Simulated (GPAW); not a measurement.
# NbC (Niobocarbide) (Fm-3m) in GPAW: a series of runs

The runs below take NbC (Niobocarbide) through relaxation of cell and atoms, with RPBE+D4, revPBE+D3(BJ), revPBE+D4.

Everything below comes from runs of GPAW 26.7.0. Logs are shortened: lines on timing, memory, paths and dates and some standing lists are left out, and cuts for length are marked. The log counts tension as positive stress, the text compression.

### Step 1. The structure

Symmetry: Fm-3m, No. 225, cubic system. The conventional cell has a = 4.469 Å, b = 4.469 Å, c = 4.469 Å, α = 90.00°, β = 90.00°, γ = 90.00°. Around Nb (site symmetry m-3m) lie 6 C at 2.23 Å. C (site symmetry m-3m) has 6 Nb at 2.23 Å as nearest neighbours.

### Step 2. Relaxation of cell and atoms, RPBE+D4

Input file run.py:

```python
from ase.calculators.mixing import SumCalculator
from ase.filters import FrechetCellFilter
from ase.io import read, write
from ase.optimize import BFGS
from dftd4.ase import DFTD4
from gpaw import GPAW, PW

atoms = read('NbC.xyz')

calc = GPAW(mode=PW(800),
            xc='RPBE',
            kpts={'size': (10, 10, 10), 'gamma': True},
            occupations={'name': 'fermi-dirac', 'width': 0.05},
            nbands=19,
            convergence={'density': 1e-05, 'forces': 0.0001},
            maxiter=150,
            txt='gpaw.txt')
atoms.calc = SumCalculator([calc, DFTD4(method='rpbe')])
opt = BFGS(FrechetCellFilter(atoms), trajectory='relax.traj', logfile='-')
done = opt.run(fmax=0.05, steps=100)
calc.write('gs.gpw')
write('result.traj', atoms)
print('Converged:', done)
print('Cell:', atoms.cell.cellpar().round(4))
print('Volume:', round(atoms.get_volume(), 4))
print(atoms.get_scaled_positions().round(5))
```

Input file NbC.xyz:

```xyz
2
Lattice="0.0000000000 2.2345500000 2.2345500000 2.2345500000 0.0000000000 2.2345500000 2.2345500000 2.2345500000 0.0000000000" Properties=species:S:1:pos:R:3 pbc="T T T"
Nb     0.0000000000      0.0000000000      0.0000000000
C      2.2345500000      2.2345500000      2.2345500000
```

Potentials or basis: the program's PAW data sets (release 1.2.1) made for this functional, pw.

The run is started by

```console
$ OMP_NUM_THREADS=1 python run.py
```

gpaw.txt:

```text
__  _  _
 | _ |_)|_||  |
 |__||  | ||/\| - 26.7.0

Input parameters:
  mode=PW(ecut=800.0),
  convergence={'density': 1e-05, 'forces': 0.0001},
  kpts=MonkhorstPack(size=(10, 10, 10), gamma=True),
  maxiter=150,
  nbands=19,
  occupations=Occupations(name='fermi-dirac', width=0.05),
  xc=XC(name='RPBE')

Diagonalizing LCAO Hamiltonian
Converting LCAO to pw mode

              C

       Nb

Atoms  # Å, Bohr magnetons
|   | symbol |        x |        y |        z |    initial magnetic moments |
|---|--------|----------|----------|----------|-----------------------------|
| 0 |     Nb | 0.000000 | 0.000000 | 0.000000 | ( 0.0000,  0.0000,  0.0000) |
| 1 |      C | 2.234550 | 2.234550 | 2.234550 | ( 0.0000,  0.0000,  0.0000) |

Unit cell  # Å
| periodic |        x |        y |        z |  lengths |    angles |
|----------|----------|----------|----------|----------|-----------|
|      yes | 0.000000 | 2.234550 | 2.234550 | 3.160131 | 60.000000 |
|      yes | 2.234550 | 0.000000 | 2.234550 | 3.160131 | 60.000000 |
|      yes | 2.234550 | 2.234550 | 0.000000 | 3.160131 | 60.000000 |

Number of symmetries: 48
[... 51 lines left out ...]

BZ-sampling:
  Number of BZ points: 1000
  Number of IBZ points: 47

  Monkhorst-Pack size: [10, 10, 10]
  Monkhorst-Pack shift: [0.05, 0.05, 0.05]

K-points  # in reciprocal-cell coordinates
|     |                                coordinates |     weight |
|-----|--------------------------------------------|------------|
|   0 | (  0.00000000,   0.00000000,   0.00000000) | 0.00100000 |
|   1 | (  0.10000000,   0.10000000,   0.00000000) | 0.00600000 |
|   2 | (  0.10000000,   0.10000000,   0.10000000) | 0.00800000 |
|   3 | (  0.20000000,   0.10000000,   0.10000000) | 0.01200000 |
|   4 | (  0.20000000,   0.20000000,   0.00000000) | 0.00600000 |
|   5 | (  0.20000000,   0.20000000,   0.10000000) | 0.02400000 |
|   6 | (  0.20000000,   0.20000000,   0.20000000) | 0.00800000 |
|   7 | (  0.30000000,   0.20000000,   0.10000000) | 0.02400000 |
|   8 | (  0.30000000,   0.20000000,   0.20000000) | 0.02400000 |
|   9 | (  0.30000000,   0.30000000,   0.00000000) | 0.00600000 |
| ... |                                            |            |
|  46 | (  0.50000000,   0.50000000,   0.50000000) | 0.00400000 |

Plane wave coefficients: 1167
Cutoff: 800.0 eV
[... 97 lines left out ...]
xc functional:
  name: RPBE with 2 nearest neighbor stencil

convergence criteria:
- Maximum integral of absolute [dens]ity change: 1e-05 electrons / valence electron
- Maximum change in the atomic [forces] across last 2 cycles: 0.0001 eV/Ang OR
Maximum error relative to the maximum force is below inf
- Maximum [total energy] change in last 3 cyles: 0.0005 eV / valence electron
- Maximum integral of absolute [eigenst]ate change: 4e-08 eV^2 / valence electron
maximum number of iterations: 150

SCF iterations
|iter     | |      energy | eigst |  dens |force |
|---------|-|-------------|-------|-------|------|
|iter:   1| |  -23.583909 | +0.09 |       |      |
|iter:   2| |  -22.420331 | -2.17 | -0.73 |      |
|iter:   3| |  -19.735546 | -1.08 | -0.79 |      |
|iter:   4| |  -19.707018 | -2.72 | -1.55 |      |
|iter:   5| |  -19.710683 | -2.87 | -1.81 |      |
|iter:   6| |  -19.709385c| -4.34 | -2.46 |      |
|iter:   7| |  -19.709417c| -6.09 | -3.17 |      |
|iter:   8| |  -19.709419c| -7.32 | -3.88 |      |
|iter:   9| |  -19.709419c| -8.65c| -4.65 |      |
|iter:  10| |  -19.709419c| -9.85c| -5.80c|      |
|iter:  11| |  -19.709419c|-10.11c| -6.17c|-24.82c|

Converged in 11 steps
Energy contributions relative to reference atoms: (reference = -104942.912113)

Energy contributions:
  Kinetic:           9.542953
  Coulomb:         -15.122833
  Zero:             -0.094547
  External:          0.000000
  Xc:              -14.033562
  Entropy:          -0.002861
  Spinorbit:         0.000000
  ----------------------------
  Free energy:     -19.710849
  Extrapolated:    -19.709419

dipole moment: (-16.364840, -16.364840, -16.364840)  # |e|*Ang

Fermi level: 13.319
Eigenvalues  # (at kpt = [0.000, 0.000, 0.000])
| band index |      eig [eV] | occ [0-2] |
|------------|---------------|-----------|
|          0 |       -42.428 |     2.000 |
|        ... |               |           |
|          3 |       -18.180 |     2.000 |
|          4 |        -0.091 |     2.000 |
|          5 |        12.072 |     2.000 |
|          6 |        12.072 |     2.000 |
|          7 |        12.072 |     2.000 |
|          8 |        13.173 |     1.896 |
[... 8 lines left out ...]
|         17 |        35.454 |     0.000 |
|         18 |        39.847 |     0.000 |

No gap
No difference between direct/indirect transitions

Stress tensor  # eV/Ang^3
|         x |         y |         z |
|-----------|-----------|-----------|
| -0.037006 | -0.000000 | -0.000000 |
| -0.000000 | -0.037006 |  0.000000 |
| -0.000000 |  0.000000 | -0.037006 |

Forces  # eV/Ang
|       x |        y |        z |
[... 64 lines left out ...]
|iter:   6| |  -19.701797c| -4.37 | -2.48 |      |
|iter:   7| |  -19.701828c| -6.13 | -3.19 |      |
|iter:   8| |  -19.701830c| -7.31 | -3.89 |      |
|iter:   9| |  -19.701829c| -8.70c| -4.68 |      |
|iter:  10| |  -19.701829c| -9.87c| -5.81c|      |
|iter:  11| |  -19.701829c|-10.14c| -6.19c|-24.43c|

Converged in 11 steps
Energy contributions relative to reference atoms: (reference = -104942.912113)

Energy contributions:
  Kinetic:          10.675571
  Coulomb:         -16.028122
  Zero:             -0.097728
  External:          0.000000
  Xc:              -14.250136
  Entropy:          -0.002829
  Spinorbit:         0.000000
  ----------------------------
  Free energy:     -19.703244
  Extrapolated:    -19.701829

dipole moment: (-16.322737, -16.322737, -16.322737)  # |e|*Ang

Fermi level: 13.434
Eigenvalues  # (at kpt = [0.000, 0.000, 0.000])
| band index |      eig [eV] | occ [0-2] |
|------------|---------------|-----------|
|          0 |       -42.299 |     2.000 |
|        ... |               |           |
|          3 |       -18.045 |     2.000 |
|          4 |        -0.014 |     2.000 |
|          5 |        12.175 |     2.000 |
|          6 |        12.175 |     2.000 |
|          7 |        12.175 |     2.000 |
|          8 |        13.283 |     1.907 |
[... 8 lines left out ...]
|         17 |        35.700 |     0.000 |
|         18 |        40.125 |     0.000 |

No gap
No difference between direct/indirect transitions

Stress tensor  # eV/Ang^3
|         x |         y |         z |
|-----------|-----------|-----------|
| -0.051954 |  0.000000 |  0.000000 |
|  0.000000 | -0.051954 |  0.000000 |
|  0.000000 |  0.000000 | -0.051954 |

Forces  # eV/Ang
|       x |        y |        z |
|---------|----------|----------|
| 0.00000 | -0.00000 |  0.00000 |  # Nb   0
| 0.00000 |  0.00000 | -0.00000 |  # C    1

Interpolating wave functions to new cell

              C

       Nb

Atoms  # Å, Bohr magnetons
|   | symbol |         x |         y |        z |    initial magnetic moments |
|---|--------|-----------|-----------|----------|-----------------------------|
| 0 |     Nb | -0.000000 | -0.000000 | 0.000000 | ( 0.0000,  0.0000,  0.0000) |
| 1 |      C |  2.222081 |  2.222081 | 2.222081 | ( 0.0000,  0.0000,  0.0000) |

Unit cell  # Å
| periodic |        x |        y |        z |  lengths |    angles |
|----------|----------|----------|----------|----------|-----------|
|      yes | 0.000000 | 2.222081 | 2.222081 | 3.142497 | 59.999991 |
|      yes | 2.222081 | 0.000000 | 2.222081 | 3.142497 | 59.999991 |
|      yes | 2.222081 | 2.222081 | 0.000000 | 3.142497 | 59.999991 |

Number of symmetries: 12
Symmetry operations  # r_c * U_cc + t_c -> r_c
|    | kind |            matrix            |
|----|------|------------------------------|
|  0 |  E   |  1, 0, 0,  0, 1, 0,  0, 0, 1 |
|  1 |  σ   |  1, 0, 0,  0, 0, 1,  0, 1, 0 |
|  2 |  σ   |  0, 1, 0,  1, 0, 0,  0, 0, 1 |
|  3 |  C3  |  0, 1, 0,  0, 0, 1,  1, 0, 0 |
|  4 |  C3  |  0, 0, 1,  1, 0, 0,  0, 1, 0 |
|  5 |  σ   |  0, 0, 1,  0, 1, 0,  1, 0, 0 |
|  6 |  C2  |  0, 0,-1,  0,-1, 0, -1, 0, 0 |
|  7 |  S6  |  0, 0,-1, -1, 0, 0,  0,-1, 0 |
|  8 |  S6  |  0,-1, 0,  0, 0,-1, -1, 0, 0 |
|  9 |  C2  |  0,-1, 0, -1, 0, 0,  0, 0,-1 |
| 10 |  C2  | -1, 0, 0,  0, 0,-1,  0,-1, 0 |
| 11 |  i   | -1, 0, 0,  0,-1, 0,  0, 0,-1 |

BZ-sampling:
  Number of BZ points: 1000
  Number of IBZ points: 116
[... 119 lines left out ...]
xc functional:
  name: RPBE with 2 nearest neighbor stencil

convergence criteria:
- Maximum integral of absolute [dens]ity change: 1e-05 electrons / valence electron
- Maximum change in the atomic [forces] across last 2 cycles: 0.0001 eV/Ang OR
Maximum error relative to the maximum force is below inf
- Maximum [total energy] change in last 3 cyles: 0.0005 eV / valence electron
- Maximum integral of absolute [eigenst]ate change: 4e-08 eV^2 / valence electron
maximum number of iterations: 150

SCF iterations
|iter     | |      energy | eigst |  dens |force |
|---------|-|-------------|-------|-------|------|
|iter:   1| |  -19.690957 | -2.08 |       |      |
|iter:   2| |  -19.690536 | -5.04 | -2.38 |      |
|iter:   3| |  -19.688894c| -4.20 | -2.42 |      |
|iter:   4| |  -19.688919c| -5.53 | -3.19 |      |
|iter:   5| |  -19.688937c| -6.61 | -3.67 |      |
|iter:   6| |  -19.688939c| -7.14 | -3.94 |      |
|iter:   7| |  -19.688939c| -8.46c| -5.35c|      |
|iter:   8| |  -19.688939c| -8.98c| -5.74c|-24.56c|

Converged in 8 steps
Energy contributions relative to reference atoms: (reference = -104942.912113)

Energy contributions:
  Kinetic:          12.117172
  Coulomb:         -17.179218
  Zero:             -0.101856
  External:          0.000000
  Xc:              -14.523641
  Entropy:          -0.002790
  Spinorbit:         0.000000
  ----------------------------
  Free energy:     -19.690334
  Extrapolated:    -19.688939

dipole moment: (-16.270165, -16.270165, -16.270165)  # |e|*Ang

Fermi level: 13.579
Eigenvalues  # (at kpt = [0.000, 0.000, 0.000])
| band index |      eig [eV] | occ [0-2] |
|------------|---------------|-----------|
|          0 |       -42.137 |     2.000 |
|        ... |               |           |
|          3 |       -17.876 |     2.000 |
|          4 |         0.083 |     2.000 |
|          5 |        12.304 |     2.000 |
|          6 |        12.304 |     2.000 |
|          7 |        12.304 |     2.000 |
|          8 |        13.421 |     1.918 |
[... 8 lines left out ...]
|         17 |        36.010 |     0.000 |
|         18 |        40.474 |     0.000 |

No gap
No difference between direct/indirect transitions

Stress tensor  # eV/Ang^3
|         x |         y |         z |
|-----------|-----------|-----------|
| -0.071300 |  0.000000 |  0.000000 |
|  0.000000 | -0.071300 |  0.000000 |
|  0.000000 |  0.000000 | -0.071300 |

Forces  # eV/Ang
|        x |        y |        z |
|----------|----------|----------|
|  0.00000 | -0.00000 | -0.00000 |  # Nb   0
| -0.00000 | -0.00000 | -0.00000 |  # C    1

# Writing to gs.gpw (mode='')
```

It took 2.9 min on 1 thread of Intel Xeon Platinum 8259CL at 2.50GHz (Skylake/Cascade Lake), shared host; peak memory 0.26 GiB.

Results:

- Free energy: -21.0615 eV
- Relaxed volume: 10.97 Å³/atom
- Relaxed cell: a = 3.142 Å, b = 3.142 Å, c = 3.142 Å, α = 60.00°, β = 60.00°, γ = 60.00°
- Space group after relaxing (to 0.05 Å): Fm-3m (No. 225)
- Energy gained by relaxing: 2.7 meV/atom
- Ionic steps: 3
- Pressure after relaxing: 0.1 GPa
- Band gap on the k mesh: none (metal or under the smearing width)
- Dispersion energy per atom: -0.686 eV

The path:
```csv
step,energy change (eV),largest force (eV/Å),pressure (GPa),volume (Å³)
1,0.0000,0.0000,-5.00,22.32
2,-0.0038,0.0000,-2.80,22.15
3,-0.0054,0.0000,0.05,21.94
```

Final structure:
```yaml
crystal:
  lattice:
    - [0.00000, 2.22208, 2.22208]
    - [2.22208, 0.00000, 2.22208]
    - [2.22208, 2.22208, 0.00000]
  atoms:
    - { symbol: Nb, position: [0.00000, 0.00000, 0.00000] }
    - { symbol: C, position: [0.50000, 0.50000, 0.50000] }
```

Caveat: the real-space grid changes only in steps as the cell moves; pairwise dispersion overbinds metals, which lowers pressure and volume.

### Step 3. Relaxation of cell and atoms, revPBE+D3(BJ)

Input file run.py:

```python
from ase import Atoms
from ase.calculators.mixing import SumCalculator
from ase.filters import FrechetCellFilter
from ase.io import write
from ase.optimize import BFGS
from dftd3.ase import DFTD3
from gpaw import GPAW, PW

atoms = Atoms(['Nb', 'C'],
              cell=[[0.0, 2.23455, 2.23455],
                    [2.23455, 0.0, 2.23455],
                    [2.23455, 2.23455, 0.0]],
              scaled_positions=[[0.0, 0.0, 0.0],
                                [0.5, 0.5, 0.5]],
              pbc=True)

calc = GPAW(mode=PW(800),
            xc='revPBE',
            kpts={'size': (10, 10, 10), 'gamma': True},
            occupations={'name': 'fermi-dirac', 'width': 0.05},
            nbands=19,
            convergence={'density': 1e-05, 'forces': 0.0001},
            maxiter=150,
            txt='gpaw.txt')
atoms.calc = SumCalculator([calc, DFTD3(method='revpbe', damping='d3bj')])
opt = BFGS(FrechetCellFilter(atoms), trajectory='relax.traj', logfile='-')
done = opt.run(fmax=0.02, steps=100)
calc.write('gs.gpw')
write('result.traj', atoms)
print('Converged:', done)
print('Cell:', atoms.cell.cellpar().round(4))
print('Volume:', round(atoms.get_volume(), 4))
print(atoms.get_scaled_positions().round(5))
```

Potentials or basis: the program's PAW data sets (release 1.2.1) made for this functional, pw.

The run is started by

```console
$ OMP_NUM_THREADS=1 python run.py
```

Wall time 72 s (1 thread of Intel Xeon Platinum 8259CL at 2.50GHz (Skylake/Cascade Lake), shared host); peak memory 0.22 GiB.

Results (log left out):

```yaml
Free_energy: -21.7753 eV
Relaxed_volume: 10.82 Å³/atom
Relaxed_cell: a = 3.128 Å, b = 3.128 Å, c = 3.128 Å, α = 60.00°, β = 60.00°, γ = 60.00°
Space_group_after_relaxing_to_0.05_Å: Fm-3m (No. 225)
Energy_gained_by_relaxing: 9.5 meV/atom
Ionic_steps: 3
Pressure_after_relaxing: 0.2 GPa
Band_gap_on_the_k_mesh: none (metal or under the smearing width)
Dispersion_energy_per_atom: -0.957 eV
```

Step by step:
| step | energy change (eV) | largest force (eV/Å) | pressure (GPa) | volume (Å³) |
| --- | --- | --- | --- | --- |
| 1 | 0.0000 | 0.0000 | -9.24 | 22.32 |
| 2 | -0.0134 | 0.0000 | -5.19 | 22.01 |
| 3 | -0.0189 | 0.0000 | 0.19 | 21.64 |

Final structure:
```cif
data_structure
_symmetry_space_group_name_H-M 'P 1'
_symmetry_Int_Tables_number 1
_cell_length_a 3.1277
_cell_length_b 3.1277
_cell_length_c 3.1277
_cell_angle_alpha 60.000
_cell_angle_beta 60.000
_cell_angle_gamma 60.000
_cell_volume 21.64
loop_
_atom_site_label
_atom_site_type_symbol
_atom_site_fract_x
_atom_site_fract_y
_atom_site_fract_z
_atom_site_occupancy
Nb1 Nb 0.00000 0.00000 0.00000 1
C1 C 0.50000 0.50000 0.50000 1
```

Levels at points of the mesh, in eV from the Fermi level:
```tsv
k point	band 6	band 7	band 8	band 9	band 10	band 11	band 12	band 13
(0.00, 0.00, 0.00)	-1.30	-1.30	-1.30	-0.17	-0.17	-0.17	0.44	0.44
(0.50, 0.50, 0.00)	-4.27	-3.80	-1.25	-1.25	2.15	3.44	3.44	6.88
(0.50, 0.50, 0.50)	-7.66	-5.20	-5.20	2.30	2.30	3.80	5.95	9.33
```

Caveat: the real-space grid changes only in steps as the cell moves; pairwise dispersion overbinds metals, which lowers pressure and volume.

### Step 4. Relaxation of cell and atoms, revPBE+D4

Input file run.py:

```python
from ase.calculators.mixing import SumCalculator
from ase.filters import FrechetCellFilter
from ase.io import read, write
from ase.optimize import LBFGS
from dftd4.ase import DFTD4
from gpaw import GPAW, PW

atoms = read('NbC.xyz')

calc = GPAW(mode=PW(800),
            xc='revPBE',
            kpts={'size': (10, 10, 10), 'gamma': True},
            occupations={'name': 'fermi-dirac', 'width': 0.05},
            nbands=19,
            convergence={'density': 1e-05, 'forces': 0.0001},
            maxiter=150,
            txt='gpaw.txt')
atoms.calc = SumCalculator([calc, DFTD4(method='revpbe')])
opt = LBFGS(FrechetCellFilter(atoms), trajectory='relax.traj', logfile='-')
done = opt.run(fmax=0.02, steps=60)
calc.write('gs.gpw')
write('result.traj', atoms)
print('Converged:', done)
print('Cell:', atoms.cell.cellpar().round(4))
print('Volume:', round(atoms.get_volume(), 4))
print(atoms.get_scaled_positions().round(5))
```

NbC.xyz is that of step 2.

The run is started by

```console
$ OMP_NUM_THREADS=1 python run.py
```

Wall time 2.4 min (1 thread of Intel Xeon Platinum 8259CL at 2.50GHz (Skylake/Cascade Lake), shared host); peak memory 0.26 GiB.

Results (log left out):

```yaml
Free_energy: -21.1071 eV
Relaxed_volume: 10.96 Å³/atom
Relaxed_cell: a = 3.142 Å, b = 3.142 Å, c = 3.142 Å, α = 60.00°, β = 60.00°, γ = 60.00°
Space_group_after_relaxing_to_0.05_Å: Fm-3m (No. 225)
Energy_gained_by_relaxing: 3.0 meV/atom
Ionic_steps: 3
Pressure_after_relaxing: 0.1 GPa
Band_gap_on_the_k_mesh: none (metal or under the smearing width)
Dispersion_energy_per_atom: -0.612 eV
```

Step by step:
```tsv
step	energy change (eV)	largest force (eV/Å)	pressure (GPa)	volume (Å³)
1	0.0000	0.0000	-5.29	22.32
2	-0.0043	0.0000	-2.95	22.14
3	-0.0060	0.0000	0.06	21.92
```

Final structure:
```
Nb C
1.0
     0.00000    2.22143    2.22143
     2.22143    0.00000    2.22143
     2.22143    2.22143    0.00000
Nb C
1 1
Direct
  0.00000 0.00000 0.00000
  0.50000 0.50000 0.50000
```

Levels at points of the mesh, in eV from the Fermi level:
```tsv
k point	band 5	band 6	band 7	band 8	band 9	band 10	band 11	band 12
(0.00, 0.00, 0.00)	-13.49	-1.28	-1.28	-1.28	-0.16	-0.16	-0.16	0.43
(0.50, 0.00, 0.00)	-9.78	-7.58	-5.13	-5.13	2.25	2.25	3.73	5.91
(0.50, 0.50, 0.00)	-12.16	-4.20	-3.80	-1.25	-1.25	2.10	3.37	3.37
(0.50, 0.50, 0.50)	-9.78	-7.58	-5.13	-5.13	2.25	2.25	3.73	5.91
```

Caveat: the real-space grid changes only in steps as the cell moves; pairwise dispersion overbinds metals, which lowers pressure and volume.

### Step 5. The runs side by side

```tsv
level	optimizer	fmax	max steps	gap on the mesh (eV)	pressure (GPa)	relaxed volume (Å³/atom)
RPBE+D4	BFGS	0.05 eV/Å	100	none	0.1	10.97
revPBE+D3(BJ)	BFGS	0.02 eV/Å	100	none	0.2	10.82
revPBE+D4	LBFGS	0.02 eV/Å	60	none	0.1	10.96
```

Alike in all rows: task relaxation of cell and atoms; potentials or basis the program's PAW data sets (release 1.2.1) made for this functional, pw; no spin polarisation; cell relaxed; k mesh 10 × 10 × 10; cutoff (eV) 800; smearing fermi-dirac 0.05 eV.

Caveats: the real-space grid changes only in steps as the cell moves; pairwise dispersion overbinds metals, which lowers pressure and volume.

Absolute energies hang on the potentials; compare differences alone.
